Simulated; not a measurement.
Bulk crystal (TiCo3) after relaxation:

```cif
data_structure
_symmetry_space_group_name_H-M 'Pm-3m'
_symmetry_Int_Tables_number 221
_cell_length_a 3.6047
_cell_length_b 3.6047
_cell_length_c 3.6047
_cell_angle_alpha 90.000
_cell_angle_beta 90.000
_cell_angle_gamma 90.000
_cell_volume 46.84
loop_
_atom_site_label
_atom_site_type_symbol
_atom_site_symmetry_multiplicity
_atom_site_Wyckoff_symbol
_atom_site_fract_x
_atom_site_fract_y
_atom_site_fract_z
_atom_site_occupancy
Ti1 Ti 1 a 0.00000 0.00000 0.00000 1
Co1 Co 3 c 0.00000 0.50000 0.50000 1
```

Miller indices refer to the conventional cell of Pm-3m (No. 221), a = 3.605 Å, b = 3.605 Å, c = 3.605 Å, α = 90.00°, β = 90.00°, γ = 90.00°.

Method: DFT PBE, scalar-relativistic, plane waves, PAW. Cutoff 420 eV, Gaussian smearing of 0.10 eV, collinear spin. A dipole correction acts along the normal.

A relaxed slab with low-index faces, about a nanometre thick, has these properties:

```
Surface energy (mean of both faces)                          : 2.50 J/m²
Work function                                                : 3.79 eV (top), 4.44 eV (bottom)
Dipole of the slab along +c, per cell                        : 0.07 e·Å
Sequence of site moments over 0.05 μB in size, bottom to top : Co 1.50, Co 1.50, Ti -0.44, Co 1.35, Co 1.06, Co 1.06, Ti -0.40, Co 1.00, Co 1.06, Co 1.06, Ti -0.38, Co 1.08, Co 1.11, Co 1.11, Ti -0.32, Co 0.98, Co 0.99, Co 0.99, Ti -0.43, Co 1.21 μB
```

Task: Which low-index plane was cut, and which atoms end it?

Result: The (110) plane, with TiCo in the top plane and Co in the bottom one as cut, before relaxation. The planes from bottom to top: Co2, TiCo, Co2, TiCo, Co2, TiCo, Co2, TiCo, Co2, TiCo.

Wall-clock times, where recorded: PBE single point (2 runs, 4 to 20 atoms), 14 s to 2.7 min each on 4 threads of AMD EPYC 9R45 (Zen 5); PBE cell relaxation (4 atoms), 2.1 min on one thread of AMD EPYC 7R43 (Zen 3); PBE relaxation (20 atoms), 11 min on 4 threads of AMD EPYC 9R45 (Zen 5). Launch command of the longest: `dft run input.yaml --threads 4 --pin off --max-ram 10240MiB --backend cpu --events-out ev --progress --plain --runs-dir out`. This isn't a like-for-like benchmark. The hosts were shared, and the program was a development build.
